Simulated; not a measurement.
# KNbS2: a relaxation, part 3 of 3

The task: find the equilibrium cell of KNbS2.

DFT PBE, scalar-relativistic, plane waves, PAW. Earlier steps stand in the parts before.

## 4. Variant: xc_grid 1, xc r2scan

File input.yaml:

```yaml
crystal:
  lattice:
    - [3.3449978455, 0.0, 0.0]
    - [-1.6724989227, 2.8968531098, 0.0]
    - [0.0, 0.0, 16.22]
  atoms:
    - { symbol: K, position: [0.0, 0.0, 0.0] }
    - { symbol: K, position: [0.0, 0.0, 0.5] }
    - { symbol: Nb, position: [0.0, 0.0, 0.25] }
    - { symbol: Nb, position: [0.0, 0.0, 0.75] }
    - { symbol: S, position: [0.3333333333, 0.6666666667, 0.153] }
    - { symbol: S, position: [0.6666666667, 0.3333333333, 0.653] }
    - { symbol: S, position: [0.3333333333, 0.6666666667, 0.347] }
    - { symbol: S, position: [0.6666666667, 0.3333333333, 0.847] }
basis:
  ecutwfc: 420
  xc_grid: 1
kpoints:
  mp_grid: { grid: [9, 9, 2] }
hamiltonian:
  xc: r2scan
scf:
  occupations: { method: gaussian, width: 0.02 }
output:
  forces: true
  eigenvalues: true
  stress: true
relax:
  adjacent_minimum: "off"
  f_tol: 0.005
  max_steps: 80
  cell: { stress_tol: 0.05 }
```

Started as:

```console
> dft run input.yaml --threads 4 --pin off --max-ram 9216MiB --backend cpu --events-out ev --progress --plain --runs-dir out
```

Log:

```text
Warning: basis.ecutwfc = 420 eV is below the records' recommended 500 eV, and the density's cutoff is lower with it unless basis.ecutrho_ratio is high enough to keep the records' density cutoff: compare with a run at a higher cutoff
Warning: RAYON_NUM_THREADS=4 ignored (pool sized by the plan → 4); use --threads N
Engine: dft, x86_64-unknown-linux-gnu
Pseudopotentials: kind: paw
Pseudopotential: K, paw, valence charge 9, recommended cutoff 500 eV (meta_gga), K.paw
Pseudopotential: Nb, paw, valence charge 13, recommended cutoff 500 eV (meta_gga), Nb.paw
Pseudopotential: S, paw, valence charge 6, recommended cutoff 500 eV (meta_gga), S.paw
Functional definition: r2SCAN
  parameter k0 = 0.174
  parameter k1 = 0.065
  parameter a1 = 4.9479
  exchange = r2scan_x(k0 = k0, k1 = k1, a1 = a1)
  correlation = r2scan_c
Crystal: 8 atoms, lattice volume = 157.171 Å³
Basis set: ecut = 420 eV, 3103 PW (Γ)
Bands: 42, of which v1, the nominal top of the filled ones, is band 34 counted from 1 (33 counted from 0)
Symmetry: 24 space group operations
Space group: P63/mmc (ITA 194), of the structure as read, at distance tolerance 5.4e-5 Å
k-points: 24 of 162
Non-local potential: K, projectors of the file, l = 0: 3, l = 1: 2, l = 2: 2
Non-local potential: Nb, projectors of the file, l = 0: 3, l = 1: 2, l = 2: 2, l = 3: 1
Non-local potential: S, projectors of the file, l = 0: 2, l = 1: 2, l = 2: 2
PAW form: soft (Blöchl's): semilocal exchange-correlation on the pseudo side does not see the compensation charge
PAW frozen core: K, regenerated for the run's functional (the file was generated under x = pbe(κ = 0.804, μ = 0.2195149727645171), c = pbe(β = 0.06672455060314922))
PAW frozen core: Nb, regenerated for the run's functional (the file was generated under x = pbe(κ = 0.804, μ = 0.2195149727645171), c = pbe(β = 0.06672455060314922))
PAW frozen core: S, regenerated for the run's functional (the file was generated under x = pbe(κ = 0.804, μ = 0.2195149727645171), c = pbe(β = 0.06672455060314922))
PAW one-centre angular grid: K, 302 points (default); XC on 160 Gauss nodes
PAW one-centre angular grid: Nb, 590 points (default); XC on 160 Gauss nodes
PAW one-centre angular grid: S, 302 points (default); XC on 160 Gauss nodes
Initial density: superposition of atomic densities (neutral atoms: chi_scale 0, normalization atom), corrected by the library's trained network
Initial wavefunctions: pseudopotential atomic-orbital guess
Functional: x = r2scan, c = r2scan; τ floored in thin density (d = 2e-4 eV/Å³)
SCF iter   1: F=—  HF=-15846.196738 eV  |F-HF|=—  |Δ(HF+E_count)|=         —  Δρ=7.62e-3  dr2=9.25e-2  dr2_τ=8.60e-2  ethr=1.77e-3  ⟨swp⟩=7.8  Hψ=4249  notcnv=0
preconditioner: auto → Resta (q_TF=auto, 2.373 Å⁻¹)  ε∞=4.4  [insulator: Δε(μ)=1.038 eV  Ē_g=11.111 eV  σ=0.020 eV  W_gap=1.00  n_scr=42 (ndim 8)  ℏωp=20.5 eV  f_vac=0.005  D(μ)=0.00/eV (n_scr^D=0)  ε∞_Penn≈4.4]
SCF iter   2: F=—  HF=-15846.310674 eV  |F-HF|=—  |Δ(HF+E_count)|=   1.14e-1  Δρ=3.86e-3  dr2=1.54e-2  dr2_τ=2.61e-3  ethr=1.36e-4  ⟨swp⟩=2.9  Hψ=1858  notcnv=0  defer=62
SCF iter   3: F=—  HF=-15846.313623 eV  |F-HF|=—  |Δ(HF+E_count)|=   2.95e-3  Δρ=1.89e-3  dr2=3.70e-3  dr2_τ=1.63e-4  ethr=2.26e-5  ⟨swp⟩=2.2  Hψ=1451  notcnv=0  defer=62
SCF iter   4: F=—  HF=-15846.314739 eV  |F-HF|=—  |Δ(HF+E_count)|=   1.12e-3  Δρ=2.46e-4  dr2=1.09e-4  dr2_τ=9.29e-6  ethr=5.44e-6  ⟨swp⟩=3.0  Hψ=1878  notcnv=0  defer=62
SCF iter   5: F=—  HF=-15846.314772 eV  |F-HF|=—  |Δ(HF+E_count)|=   3.28e-5  Δρ=5.97e-5  dr2=9.84e-6  dr2_τ=3.93e-7  ethr=1.60e-7  ⟨swp⟩=2.6  Hψ=1575  notcnv=0  defer=62
SCF iter   6: F=—  HF=-15846.314645 eV  |F-HF|=—  |Δ(HF+E_count)|=   1.27e-4  Δρ=1.66e-5  dr2=5.88e-7  dr2_τ=3.94e-8  ethr=1.45e-8  ⟨swp⟩=2.1  Hψ=1450  notcnv=0  defer=62
SCF iter   7: F=-15846.314645 eV  HF=-15846.314645 eV  |F-HF|=5.98e-9  |Δ(HF+E_count)|=   5.22e-8  Δρ=2.73e-6  dr2=1.19e-8  dr2_τ=2.29e-9  ethr=1.47e-10  ⟨swp⟩=9.8  Hψ=4410  notcnv=0
SCF 1 converged in 7 iterations: F = -15846.314645 eV  dr2 = 1.19e-8
relax step   1: F+E_penalty+E_count = -15846.31464511 eV  Δ(F+E_penalty+E_count) = +0.000e0 eV  max|allowed force component| = 2.337e-1 eV/Å  Δτ_max = 0.0000 Å  P = +2.874 GPa  Ω = 157.171 Å³  (7 SCF iters, dr2 threshold 1.00e-7 eV, accepted)
Crystal: 8 atoms, lattice volume = 163.878 Å³
Basis set: ecut = 420 eV, 3201 PW (Γ)
Initial density: handed on by an earlier stage of this run
Initial wavefunctions: those handed on with the density
iter 1 solved again at ethr=2.90e-4 eV; its pass at ethr=3.10e-3 eV (dr2=1.98e-1 eV) is discarded
SCF iter   1: F=—  HF=-15846.200519 eV  |F-HF|=—  |Δ(HF+E_count)|=         —  Δρ=6.23e-3  dr2=1.99e-1  dr2_τ=3.34e-1  ethr=2.90e-4  ⟨swp⟩=1.2  Hψ=5966  notcnv=0
preconditioner: auto → Resta (q_TF=auto, 2.356 Å⁻¹)  ε∞=4.5  [insulator: Δε(μ)=0.848 eV  Ē_g=10.790 eV  σ=0.020 eV  W_gap=1.00  n_scr=40 (ndim 8)  ℏωp=20.1 eV  f_vac=0.018  D(μ)=0.00/eV (n_scr^D=0)  ε∞_Penn≈4.5]
SCF iter   2: F=—  HF=-15846.577707 eV  |F-HF|=—  |Δ(HF+E_count)|=   3.77e-1  Δρ=2.88e-3  dr2=1.45e-2  dr2_τ=2.29e-3  ethr=2.90e-4  ⟨swp⟩=3.0  Hψ=2137  notcnv=0
SCF iter   3: F=—  HF=-15846.579419 eV  |F-HF|=—  |Δ(HF+E_count)|=   1.71e-3  Δρ=1.45e-3  dr2=4.12e-3  dr2_τ=3.66e-4  ethr=2.14e-5  ⟨swp⟩=2.2  Hψ=1665  notcnv=0  defer=22
SCF iter   4: F=—  HF=-15846.580369 eV  |F-HF|=—  |Δ(HF+E_count)|=   9.50e-4  Δρ=4.25e-4  dr2=3.92e-4  dr2_τ=4.74e-5  ethr=6.05e-6  ⟨swp⟩=2.0  Hψ=1448  notcnv=0  defer=22
SCF iter   5: F=—  HF=-15846.580365 eV  |F-HF|=—  |Δ(HF+E_count)|=   4.14e-6  Δρ=1.02e-4  dr2=1.23e-5  dr2_τ=1.51e-6  ethr=5.76e-7  ⟨swp⟩=2.0  Hψ=1726  notcnv=0  defer=22
SCF iter   6: F=-15846.580374 eV  HF=-15846.580374 eV  |F-HF|=4.81e-7  |Δ(HF+E_count)|=   9.18e-6  Δρ=2.43e-5  dr2=7.81e-7  dr2_τ=7.37e-8  ethr=1.18e-9  ⟨swp⟩=5.6  Hψ=4715  notcnv=0
the search or the solves at the SCF's close seem to have found levels that the self-consistency loop had missed (the run counts 3). By its estimate they hold under 1e-12 electrons; where the run keeps them, the occupations were computed again with them
SCF 2 converged in 6 iterations: F = -15846.580374 eV  dr2 = 7.81e-7
relax step   2: F+E_penalty+E_count = -15846.58037433 eV  Δ(F+E_penalty+E_count) = -2.657e-1 eV  max|allowed force component| = 3.753e-1 eV/Å  Δτ_max = 0.0060 Å  P = -0.366 GPa  Ω = 163.878 Å³  energy of the carried Pulay correction = -1.682e-3 eV  (6 SCF iters, dr2 threshold 8.00e-7 eV, accepted)
Crystal: 8 atoms, lattice volume = 161.451 Å³
Basis set: ecut = 420 eV, 3141 PW (Γ)
iter 1 solved again at ethr=1.15e-5 eV; its pass at ethr=3.10e-3 eV (dr2=7.85e-3 eV) is discarded
SCF iter   1: F=—  HF=-15846.598819 eV  |F-HF|=—  |Δ(HF+E_count)|=         —  Δρ=1.72e-3  dr2=8.30e-3  dr2_τ=2.14e-2  ethr=1.15e-5  ⟨swp⟩=2.0  Hψ=5116  notcnv=0
preconditioner: auto → Resta (q_TF=auto, 2.362 Å⁻¹)  ε∞=4.5  [insulator: Δε(μ)=0.978 eV  Ē_g=10.770 eV  σ=0.020 eV  W_gap=1.00  n_scr=40 (ndim 8)  ℏωp=20.2 eV  f_vac=0.014  D(μ)=0.00/eV (n_scr^D=0)  ε∞_Penn≈4.5]
SCF iter   2: F=—  HF=-15846.620584 eV  |F-HF|=—  |Δ(HF+E_count)|=   2.18e-2  Δρ=9.54e-4  dr2=1.41e-3  dr2_τ=6.08e-5  ethr=1.15e-5  ⟨swp⟩=2.3  Hψ=2013  notcnv=0
SCF iter   3: F=—  HF=-15846.620819 eV  |F-HF|=—  |Δ(HF+E_count)|=   2.35e-4  Δρ=3.51e-4  dr2=3.57e-4  dr2_τ=4.73e-5  ethr=2.07e-6  ⟨swp⟩=2.0  Hψ=1328  notcnv=0
SCF iter   4: F=—  HF=-15846.620712 eV  |F-HF|=—  |Δ(HF+E_count)|=   1.06e-4  Δρ=1.31e-4  dr2=3.72e-5  dr2_τ=5.14e-6  ethr=5.25e-7  ⟨swp⟩=2.0  Hψ=1339  notcnv=0
SCF iter   5: F=—  HF=-15846.620721 eV  |F-HF|=—  |Δ(HF+E_count)|=   8.37e-6  Δρ=3.37e-5  dr2=1.79e-6  dr2_τ=8.95e-8  ethr=5.47e-8  ⟨swp⟩=2.8  Hψ=1726  notcnv=0
SCF iter   6: F=-15846.620721 eV  HF=-15846.620721 eV  |F-HF|=2.87e-8  |Δ(HF+E_count)|=   4.17e-7  Δρ=6.83e-6  dr2=7.14e-8  dr2_τ=6.49e-9  ethr=1.18e-9  ⟨swp⟩=5.2  Hψ=3847  notcnv=0
SCF 3 converged in 6 iterations: F = -15846.620721 eV  dr2 = 7.14e-8
relax step   3: F+E_penalty+E_count = -15846.62072117 eV  Δ(F+E_penalty+E_count) = -4.035e-2 eV  max|allowed force component| = 2.672e-3 eV/Å  Δτ_max = 0.0244 Å  P = -0.057 GPa  Ω = 161.451 Å³  energy of the carried Pulay correction = -1.082e-3 eV  (6 SCF iters, dr2 threshold 8.00e-7 eV, accepted)
Crystal: 8 atoms, lattice volume = 161.356 Å³
iter 1 solved again at ethr=1.83e-8 eV; its pass at ethr=3.10e-3 eV (dr2=1.24e-5 eV) is discarded
SCF iter   1: F=—  HF=-15846.620742 eV  |F-HF|=—  |Δ(HF+E_count)|=         —  Δρ=4.79e-5  dr2=1.18e-5  dr2_τ=2.83e-5  ethr=1.83e-8  ⟨swp⟩=3.4  Hψ=5128  notcnv=0
preconditioner: auto → Resta (q_TF=auto, 2.362 Å⁻¹)  ε∞=4.5  [insulator: Δε(μ)=1.008 eV  Ē_g=10.771 eV  σ=0.020 eV  W_gap=1.00  n_scr=40 (ndim 8)  ℏωp=20.3 eV  f_vac=0.015  D(μ)=0.00/eV (n_scr^D=0)  ε∞_Penn≈4.5]
SCF iter   2: F=—  HF=-15846.620784 eV  |F-HF|=—  |Δ(HF+E_count)|=   4.26e-5  Δρ=2.57e-5  dr2=1.31e-6  dr2_τ=1.57e-7  ethr=1.74e-8  ⟨swp⟩=2.0  Hψ=1796  notcnv=0
SCF iter   3: F=—  HF=-15846.620784 eV  |F-HF|=—  |Δ(HF+E_count)|=   7.06e-8  Δρ=1.35e-5  dr2=3.56e-7  dr2_τ=3.20e-8  ethr=1.92e-9  ⟨swp⟩=2.2  Hψ=1367  notcnv=0
SCF iter   4: F=—  HF=-15846.620785 eV  |F-HF|=—  |Δ(HF+E_count)|=   1.97e-7  Δρ=3.81e-6  dr2=3.32e-8  dr2_τ=4.74e-9  ethr=5.23e-10  ⟨swp⟩=2.4  Hψ=1495  notcnv=0
SCF iter   5: F=-15846.620785 eV  HF=-15846.620785 eV  |F-HF|=1.30e-9  |Δ(HF+E_count)|=   1.49e-8  Δρ=1.03e-6  dr2=1.54e-9  dr2_τ=9.47e-11  ethr=2.75e-11  ⟨swp⟩=4.0  Hψ=3162  notcnv=0
SCF 4 converged in 5 iterations: F = -15846.620785 eV  dr2 = 1.54e-9
relax step   4: F+E_penalty+E_count = -15846.62078467 eV  Δ(F+E_penalty+E_count) = -6.351e-5 eV  max|allowed force component| = 1.644e-3 eV/Å  Δτ_max = 0.0000 Å  P = -0.009 GPa  Ω = 161.356 Å³  energy of the carried Pulay correction = -1.058e-3 eV  (5 SCF iters, dr2 threshold 1.87e-8 eV, accepted)
Initial wavefunctions: pseudopotential atomic-orbital guess (no wavefunctions were taken with the density)
iter 1 solved again at ethr=1.20e-7 eV; its pass at ethr=3.10e-3 eV (dr2=8.18e-5 eV) is discarded
SCF iter   1: F=—  HF=-15846.621204 eV  |F-HF|=—  |Δ(HF+E_count)|=         —  Δρ=1.41e-4  dr2=4.59e-6  dr2_τ=1.64e-5  ethr=1.20e-7  ⟨swp⟩=4.0  Hψ=6980  notcnv=0
SCF iter   2: F=—  HF=-15846.621230 eV  |F-HF|=—  |Δ(HF+E_count)|=   2.67e-5  Δρ=7.45e-5  dr2=1.31e-6  dr2_τ=1.08e-6  ethr=6.75e-9  ⟨swp⟩=2.2  Hψ=1724  notcnv=0
SCF iter   3: F=—  HF=-15846.621221 eV  |F-HF|=—  |Δ(HF+E_count)|=   9.38e-6  Δρ=4.79e-6  dr2=1.48e-8  dr2_τ=5.71e-9  ethr=1.92e-9  ⟨swp⟩=2.0  Hψ=1824  notcnv=0
SCF iter   4: F=—  HF=-15846.621221 eV  |F-HF|=—  |Δ(HF+E_count)|=   7.19e-8  Δρ=1.02e-6  dr2=8.36e-10  dr2_τ=1.22e-10  ethr=2.17e-11  ⟨swp⟩=2.0  Hψ=1724  notcnv=0
SCF iter   5: F=-15846.621221 eV  HF=-15846.621221 eV  |F-HF|=1.31e-8  |Δ(HF+E_count)|=   2.00e-7  Δρ=1.61e-7  dr2=4.95e-11  dr2_τ=7.18e-12  ethr=1.00e-12  ⟨swp⟩=5.1  Hψ=3849  notcnv=0
SCF 5 converged in 5 iterations: F = -15846.621221 eV  dr2 = 4.95e-11
relax step   5: F+E_penalty+E_count = -15846.62122109 eV  Δ(F+E_penalty+E_count) = -4.364e-4 eV  max|allowed force component| = 3.857e-3 eV/Å  Δτ_max = 0.0000 Å  P = -0.005 GPa  Ω = 161.356 Å³  stress off target by 4.95e-2 GPa  SCF on the basis re-selected at this cell (its energy is not comparable with the rows above)  (5 SCF iters)
basis re-selected at this cell: Δ(F+E_penalty+E_count) = -4.364e-4 eV, ΔP = +0.004 GPa vs the last step (what re-selecting the basis moved, of the pressure what is left beyond the Pulay correction that the steps carried, after the strain that the cell walked since its last selection, with what the two solves' SCF thresholds leave and, on support functions, any second-order correction that the steps lacked; it is no measure of the basis error at this ecutwfc). The dense FFT grid was sized anew with the basis: this SCF ran on 24×24×108 points, the steps before it on 24×24×120, so part of this shift can come from that change (see relax.cell in the input reference). This SCF's stress stands 4.95e-2 GPa from its target on what of the cell is left free (relax.cell.stress_tol is 5.00e-2 GPa) and its largest allowed force component is 3.86e-3 eV/Å (relax.f_tol is 5.00e-3 eV/Å): within both
SCF converged after 5 iterations
Free energy (F): -15846.621221 eV
Harris-Foulkes:  -15846.621221 eV  (|F-HF|=1.31e-8)
Internal energy: -15846.621221 eV  (E = F + TS)
E sigma→0 (E₀):  -15846.621221 eV
Fermi energy:    10.986860 eV
--- Per-component energies (eV) ---
  E_band       = -458.086193
  E_kinetic    = 1727.800232
  E_local      = -3807.461375  (includes V_loc(G=0)·N_el)
  E_nonlocal   = 374.503412
  E_hartree    = 1346.233679
  E_xc         = -978.754261
  E_vxc        = -1228.413000  (∫ρ·V_xc dr)
  E_paw        = -10193.473720  (= ΣΔE_a)
  E_vpaw       = -285.551840  (= ΣTr[D̂ρ^β])
  E_aug_tail   = 0.000015  (compensation charges beyond the density's cutoff)
  E_vtau       = 68.568827  (kinetic-family band-sum trace: ∫τ·v_τ [+ j·A + Jᵃ·Aᵃ] dr)
  E_ewald      = -4314.252904
  E_core_change = -1.216299  (= ΣΔE_core)
  E_smearing   = -0.000000  (= −TS)
  E_closure    = 0.000000  (closes the sum)
  Σ components = -15846.621221   (vs F -15846.621221, Δ=0.00e0)
--- Forces (eV/Å), atoms counted from 1 ---
  atom   1  K      0.00000000     0.00000000     0.00000000
  atom   2  K     -0.00000000    -0.00000000     0.00000000
  atom   3  Nb    -0.00000000    -0.00000000     0.00000000
  atom   4  Nb     0.00000000     0.00000000     0.00000000
  atom   5  S     -0.00000000    -0.00000000     0.00385676
  atom   6  S      0.00000000     0.00000000     0.00385676
  atom   7  S     -0.00000000    -0.00000000    -0.00385676
  atom   8  S      0.00000000     0.00000000    -0.00385676
  max |Σ_I F_I| component: 2.78e-17 eV/Å
--- Stress (GPa, compression-positive) ---
        0.017208       0.000000       0.000000
        0.000000       0.017208       0.000000
        0.000000       0.000000      -0.049477
  P = ⅓ Tr σ = -0.0050 GPa (-0.050 kbar)
--- Band table (eV; the first three rows and the last of 24) ---
  k-point 0: bands = ["-47.0498", "-47.0498", "-22.6561", "-22.6545", "-22.4202", "-22.4183", "-22.2893", "-22.2893", "-22.2893", "-22.2893", "-5.8699", "-5.6688", "-5.0757", "-5.0757", "-5.0757", "-5.0757", "-4.8584", "-4.2294", "-3.6973", "-3.1943", "3.7030", "4.1505", "6.7644", "6.7853", "6.7853", "6.8032", "6.8032", "7.6614", "7.6614", "7.6741", "7.6999", "7.6999", "9.7385", "10.4830", "12.2196", "12.2196", "12.2444", "12.2444", "12.3033", "12.3033", "12.4097", "12.4097"]
  k-point 1: bands = ["-47.0498", "-47.0498", "-22.6553", "-22.6553", "-22.4192", "-22.4192", "-22.2893", "-22.2893", "-22.2893", "-22.2893", "-5.7850", "-5.7850", "-5.0757", "-5.0757", "-5.0757", "-5.0757", "-4.5852", "-4.5852", "-3.3894", "-3.3894", "3.9084", "3.9084", "6.7941", "6.7941", "6.7941", "6.7941", "7.1985", "7.1985", "7.6808", "7.6808", "7.6808", "7.6808", "10.1397", "10.1397", "12.2336", "12.2336", "12.2336", "12.2336", "12.3539", "12.3539", "12.3539", "12.3539"]
  k-point 2: bands = ["-47.0470", "-47.0470", "-22.6424", "-22.6408", "-22.4131", "-22.4114", "-22.3226", "-22.3226", "-22.2967", "-22.2967", "-5.7886", "-5.6186", "-5.2298", "-5.2019", "-5.0977", "-5.0976", "-4.6756", "-4.1655", "-3.6232", "-3.1965", "3.8759", "4.2718", "6.3934", "6.4088", "6.5548", "6.8909", "6.9099", "7.0726", "7.4448", "7.4796", "7.6537", "7.8545", "9.7898", "10.1877", "11.8054", "12.0816", "12.1751", "12.2254", "12.2768", "12.3043", "12.5001", "12.5844"]
  k-point 23: bands = ["-47.0231", "-47.0231", "-22.5213", "-22.5213", "-22.5041", "-22.5041", "-22.4590", "-22.4590", "-22.3515", "-22.3515", "-5.7069", "-5.7069", "-5.7060", "-5.7060", "-5.1402", "-5.1402", "-3.3645", "-3.3645", "-3.1131", "-3.1131", "4.5256", "4.5256", "5.0202", "5.0202", "5.2976", "5.2976", "5.4543", "5.4543", "6.4500", "6.4500", "6.9379", "6.9379", "10.1075", "10.1075", "11.5088", "11.5088", "12.5152", "12.5152", "13.2833", "13.2833", "14.0702", "14.0702"]
--- Relaxed structure (4 steps of the walk, 4 accepted, 1 SCFs on fresh bases) ---
  F+E_penalty+E_count = -15846.62122109 eV   max|allowed force component| = 3.857e-3 eV/Å   (the final SCF, on the basis selected at the relaxed cell)
  cell:  # Å, volume = 161.3559 Å³
    - [3.4628124928019255, -2.988416778737861e-11, 0.0]
    - [-1.7314062463750823, 2.998883587323528, 0.0]
    - [0.0, 0.0, 15.538042337670305]
  atoms:
    - { symbol: K, position: [1.5712056517786683e-34, 1.3071629771839098e-34, -5.347482971568455e-20] }
    - { symbol: K, position: [1.3436629864120083e-34, 1.0439990400563783e-34, 0.49999999999999994] }
    - { symbol: Nb, position: [-3.825517708193608e-34, 4.188115551975128e-34, 0.24999999999999997] }
    - { symbol: Nb, position: [1.1053148294042245e-33, -2.903460016725828e-34, 0.75] }
    - { symbol: S, position: [0.33333333333333337, 0.6666666666666667, 0.15112927982349172] }
    - { symbol: S, position: [0.6666666666666667, 0.3333333333333333, 0.6511292798234917] }
    - { symbol: S, position: [0.33333333333333337, 0.6666666666666667, 0.34887072017650816] }
    - { symbol: S, position: [0.6666666666666667, 0.3333333333333333, 0.8488707201765082] }
```

Run time: 21 s. Hardware: 4 threads of an x86-64 CPU, shared host; peak memory 0.66 GiB.

| run | ending | energy change | pressure (GPa) | gap (eV) | force (eV/Å) | cycles | time |
| --- | --- | --- | --- | --- | --- | --- | --- |
| step 3 | converged | - | 0.0 | 0.81 | 0.00 | - | 18 s |
| variant | converged | not comparable | 0.0 | 1.01 | 0.00 | - | 21 s |

A change of functional puts the total energy on another scale; the gap on the mesh goes from 0.81 to 1.01 eV and the final volume goes from 163.06 to 161.36 Å³. The numerical grids changed too. The cutoff is under what these potentials recommend, as the log warns, so basis error is mixed in.

## 5. Results

This closing draws on all 3 parts. Changes of volume or cell count from the first structure of part 1.

| quantity | value |
| --- | --- |
| relaxed cell | a = 3.475 Å, b = 3.475 Å, c = 15.595 Å, α = 90.00°, β = 90.00°, γ = 120.00° |
| space group (0.01 Å) | P6_3/mmc (No. 194) |
| volume | 20.38 Å³/atom |
| formation energy (elements from runs with the same settings, not shown) | -1.20 eV/atom |
| gap on the mesh | 0.81 eV |
| step 4, run with xc_grid 1, xc r2scan (against step 3) | converged; the gap on the mesh goes from 0.81 to 1.01 eV; the final volume goes from 163.06 to 161.36 Å³ |

The relaxed volume is 3.7 % larger than at the start. The shape changed too: the edges of the input's cell moved by +3.9, +3.9, -3.9 %.

These are semilocal Kohn-Sham gaps, which aren't the measured quantity. Such gaps usually fall short of the measured ones.
